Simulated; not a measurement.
The system is GdAlO3.

```
Gd Al O
1.0
     3.73533    0.00000    0.00000
     0.00000    3.73533    0.00000
     0.00000    0.00000    3.73533
Gd Al O
1 1 3
Direct
  0.00000 0.00000 0.00000
  0.50000 0.50000 0.50000
  0.50000 0.50000 0.00000
  0.50000 0.00000 0.50000
  0.00000 0.50000 0.50000
```

The cell comes from a database or a generator and needn't be the stable form of this composition.

| Quantity | Value |
| --- | --- |
| Program | unnamed code |
| Task | single point |
| Functional | PBEsol |
| Potentials or basis | built-in PAW |
| Cutoff | 420 eV (not typed: the program's choice for these potentials) |
| k mesh | 7 × 7 × 7 |
| Occupations | fermi-dirac, width 0.05 eV |
| Spin | collinear spin, ferromagnetic start |
| Starting moments | [7.0, 0.0, 0.0, 0.0, 0.0] μB |

On this cell: pressure -6.2 GPa; largest force zero by symmetry; net moment 7.00 μB per cell; site moments Gd +6.88; Al -0.00; O +0.01 μB; band gap on the k mesh 1.92 eV, indirect (least direct gap 1.96 eV).

The same run follows on a disturbed copy (atoms moved at random, drawn with an rms of 0.05 Å):

```
CELL_PARAMETERS angstrom
3.73533 0.00000 0.00000
0.00000 3.73533 0.00000
0.00000 0.00000 3.73533
ATOMIC_POSITIONS crystal
Gd 0.99478 0.00410 0.99531
Al 0.49852 0.49632 0.48417
O 0.50122 0.49273 0.98561
O 0.51602 0.00117 0.52014
O 0.98709 0.49478 0.50137
```

Problem. What does the disturbed cell give?

Solution. The energy moves by +23.3 meV/atom; pressure -5.6 GPa; largest force 1.513 eV/Å; net moment 7.00 μB per cell; site moments Gd +6.86; Al -0.00; O +0.01 μB; band gap on the k mesh 1.92 eV, indirect (least direct gap 1.96 eV).

Forces in eV/Å, atoms in the order of the input:
```
Gd  -0.180  0.034 -0.410
Al  -0.443  0.278  0.490
O   -0.326  0.109  1.040
O   -0.493 -0.504 -0.666
O    1.441  0.084 -0.453
```

Stress tensor (GPa, compression positive):
```
-5.36  0.05  0.00
 0.05 -5.48  0.13
 0.00  0.13 -6.03
```

Caveats: odd divisions of the mesh miss points on the zone boundary, where band edges often lie, so the gap on the mesh can be too wide; spin-orbit coupling is left out, which moves the levels of the heavy elements; a cell with one magnetic atom can't hold antiferromagnetic order, which such compounds often take; without U or exact exchange the f levels are misplaced, which can shift volumes; the PAW data sets come from PBE, with cores solved anew for the run's functional, which leaves a small shift of forces and pressure.

A k mesh can miss the band edges.

Of two timed runs behind this (PBEsol single point; inputs of 5 atoms), the shorter took 7.6 s of wall time and the longer 72 s, on one thread of Intel Xeon at 2.3 GHz. Launch command: `dft run input.yaml --threads 1 --pin off --max-ram 3584MiB --backend cpu --events-out ev --progress --plain --runs-dir out`. The hosts were shared with other jobs. The program was a development build.
